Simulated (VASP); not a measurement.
# Si11C12 (a cell with a defect) in VASP: a series of runs, part 2 of 2

VASP 6.6.1.

## Step 3: Single point, PBEsol, collinear spin, ferromagnetic start

Contents of INCAR:

```
SYSTEM = Si11C12
PREC = Accurate
ENCUT = 450
EDIFF = 1E-5
ISMEAR = 0
SIGMA = 0.03
LREAL = Auto
LASPH = .True.
NELM = 120
ALGO = Normal
ISIF = 2
LWAVE = .False.
LCHARG = .False.
ISPIN = 2
MAGMOM = 0 0 0 0 0 0 0 0 0 0 0 0.25 0.25 0.25 0 0 0 0 0 0.25 0 0 0
LORBIT = 11
NUPDOWN = 1
GGA = PS
NBANDS = 67
NELECT = 93.0
ISYM = 0
KPAR = 4
```

Contents of KPOINTS:

```
Automatic mesh
0
Gamma
  2 3 3
  0 0 0
```

Contents of POSCAR:

```
Si11C12                                 
1.0
    0.0000000000      6.5370000000      6.5370000000
    4.3580000000      0.0000000000      4.3580000000
    4.3580000000      4.3580000000      0.0000000000
  Si              C             
    11    12
Direct
     0.0018439639697458    0.9979965612098149    0.5002950212974976
     0.0017910721763911    0.4980978851507720    0.0006383656385668
     0.0016816957246531    0.4985638855152474    0.5014850497405799
     0.3313434493720818    0.0005442569572435    0.0023644942322182
     0.3336894944863709    0.9996414003867560    0.5011869306276981
     0.3335949516311539    0.4995069810940725    0.0016809060920721
     0.3337087447833337    0.4991731844639653    0.5012365186759048
     0.6725628032716026    0.9968443383508735    0.9988176467920187
     0.6690695385537814    0.9984652739460366    0.5003606217175200
     0.6689935718992588    0.4982665187671366    0.0008342811909781
     0.6689937322671028    0.4981825811268469    0.5003932709589058
     0.0891327321473978    0.1329894131843245    0.1351350579338208
     0.0907628091435442    0.1322120449412107    0.5988536522272271
     0.0907179986800502    0.5964824229180081    0.1350528981608561
     0.0840674578048526    0.6238911785406763    0.6265620837007309
     0.4224620014115352    0.1210773290773651    0.1228665995990006
     0.4170137393007875    0.1237725303469575    0.6278904049911778
     0.4169177691061369    0.6261178597503578    0.1258901836672995
     0.4189483061276987    0.6232348693031320    0.6252895372660847
     0.7288345566399709    0.1354412123259518    0.1375906187825774
     0.7520254853948258    0.1232075100351082    0.6252281313540251
     0.7519019098132240    0.6232845949419206    0.1254895526015290
     0.7510042162945059    0.6242221676662135    0.6266061727517204
```

Potentials or basis: VASP PAW PBE potentials, release 64 (Si, C).

The run is started by

```bash
> cat potpaw_PBE.64/Si/POTCAR potpaw_PBE.64/C/POTCAR > POTCAR
> mpirun -np 4 vasp_std > vasp.out
```

OUTCAR:

```text
SYSTEM = Si11C12
   PREC = Accurate
   ENCUT = 450
   EDIFF = 1E-5
   ISMEAR = 0
   LREAL = Auto
   LASPH = .True.
   NELM = 120
   ISIF = 2
   ISPIN = 2
   LORBIT = 11
   NUPDOWN = 1
   GGA = PS
   NELECT = 93.0
   ISYM = 0

 ion  position               nearest neighbor table
   1  0.002  0.998  0.500-  12 1.84  13 1.85  15 1.88  21 1.89   4 3.06   8 3.06   7 3.07   9 3.07
                             3 3.08   5 3.08  11 3.08   2 3.08   2 3.08   3 3.09
   2  0.002  0.498  0.001-  12 1.84  14 1.85  15 1.88  22 1.89   4 3.06   8 3.06   7 3.07   6 3.08
                             3 3.08  10 3.08  11 3.08   1 3.08   1 3.08   3 3.09
   3  0.002  0.499  0.501-  13 1.85  14 1.85  15 1.88  23 1.89   7 3.07   5 3.07   6 3.07   1 3.08
                             2 3.08  10 3.08   9 3.08  11 3.08   2 3.09   1 3.09
   4  0.331  0.001  0.002-  12 1.83  18 1.88  17 1.88  16 1.90   2 3.06   1 3.06   6 3.08   5 3.08
[... 1464 lines left out ...]
      2.18418      2.18804      4.35756        -0.095265      0.128217      0.057229
[... 15 lines left out ...]
      3.26316      5.46207      7.63146        -0.032819      0.049877      0.025774
      5.45111      7.64006      7.62967        -0.021231      0.004604      0.004721
 -----------------------------------------------------------------------------------
    total drift:                               -0.012678     -0.000648      0.003846

  FREE ENERGIE OF THE ION-ELECTRON SYSTEM (eV)
  ---------------------------------------------------
  free  energy   TOTEN  =      -169.8817034480 eV

  energy  without entropy=     -169.8807462142  energy(sigma->0) =     -169.88122483

 total charge

# of ion       s       p       d       tot
------------------------------------------
    1        0.714   1.004   0.000   1.717
    2        0.714   1.004   0.000   1.717
    3        0.712   0.999   0.000   1.711
    4        0.716   1.000   0.000   1.716
    5        0.713   0.990   0.000   1.703
    6        0.713   0.990   0.000   1.703
[... 15 lines left out ...]
   22        0.837   1.715   0.000   2.552
   23        0.836   1.711   0.000   2.547
--------------------------------------------------
tot         18.047  30.961   0.000  49.009

 magnetization (x)

# of ion       s       p       d       tot
------------------------------------------
    1       -0.001  -0.001   0.000  -0.001
    2       -0.001  -0.001   0.000  -0.001
    3       -0.001  -0.002   0.000  -0.003
    4        0.001   0.006   0.000   0.007
    5       -0.000  -0.000   0.000  -0.001
    6       -0.000  -0.000   0.000  -0.001
[... 15 lines left out ...]
   22        0.000   0.005   0.000   0.005
   23        0.000   0.003   0.000   0.003
--------------------------------------------------
tot          0.028   0.475   0.000   0.502
```

stdout:

```text
POSCAR found type information on POSCAR SiC
 POSCAR found :  2 types and      23 ions
 scaLAPACK will be used
 -----------------------------------------------------------------------------
|                                                                             |
|                                                                             |
|     You enforced a specific xc type in the INCAR file but a different       |
|     I HOPE YOU KNOW WHAT YOU ARE DOING!                                     |
|                                                                             |
 -----------------------------------------------------------------------------

 LDA part: xc-table for (Slater+PW92), standard interpolation
 POSCAR, INCAR and KPOINTS ok, starting setup
 FFT: planning ... GRIDC
 FFT: planning ... GRID_SOFT
 FFT: planning ... GRID
 WAVECAR not read
 entering main loop
 the old and the new charge density differ
 old charge density:    92.00000 new   93.00000
BRMIX: very serious problems
 the old and the new charge density differ
 old charge density:    92.00000 new   93.00000
BRMIX: very serious problems
 the old and the new charge density differ
 old charge density:    92.00000 new   93.00000
BRMIX: very serious problems
 the old and the new charge density differ
 old charge density:    92.00000 new   93.00000
    0.294E+01
```

It took 2.7 min on 4 MPI ranks of Intel Xeon Platinum 8488C (Sapphire Rapids), shared host; peak memory 0.55 GiB.

Results:

| Property | Result |
| --- | --- |
| Free energy | -169.8817 eV |
| Largest force | 0.382 eV/Å |
| Net moment | 1.00 μB per cell |
| Site moments | Si -0.00, +0.01, -0.01; C +0.04, +0.08, +0.00, +0.03, +0.02, +0.23, +0.01 μB |
| Valence electrons inside the program's atomic spheres | Si 1.72, 1.71, 1.70; C 2.46, 2.55, 2.53, 2.54, 2.49 |

Forces on the atoms (eV/Å):
```
Si   0.165 -0.084 -0.326
Si   0.167 -0.335 -0.080
Si   0.234 -0.139 -0.127
Si  -0.082  0.095  0.094
Si  -0.088  0.067  0.119
Si  -0.095  0.128  0.057
Si  -0.072  0.044  0.037
Si   0.214  0.075  0.074
Si  -0.138 -0.157  0.145
Si  -0.142  0.141 -0.160
Si  -0.034  0.033  0.030
C    0.093  0.098  0.085
C   -0.032 -0.136  0.060
C   -0.042  0.047 -0.136
C   -0.057  0.047  0.057
C   -0.188  0.081  0.082
C    0.091  0.003 -0.097
C    0.081 -0.094  0.001
C    0.032 -0.029 -0.031
C   -0.029  0.037  0.042
C   -0.021  0.023  0.041
C   -0.033  0.050  0.026
C   -0.021  0.005  0.005
```

Caveat: the k mesh is coarse (spacing up to 0.42 Å⁻¹), so the values aren't converged; the PAW data sets were made with another functional, which shifts forces and pressure a little; the total moment is fixed, so each spin has its own Fermi level.
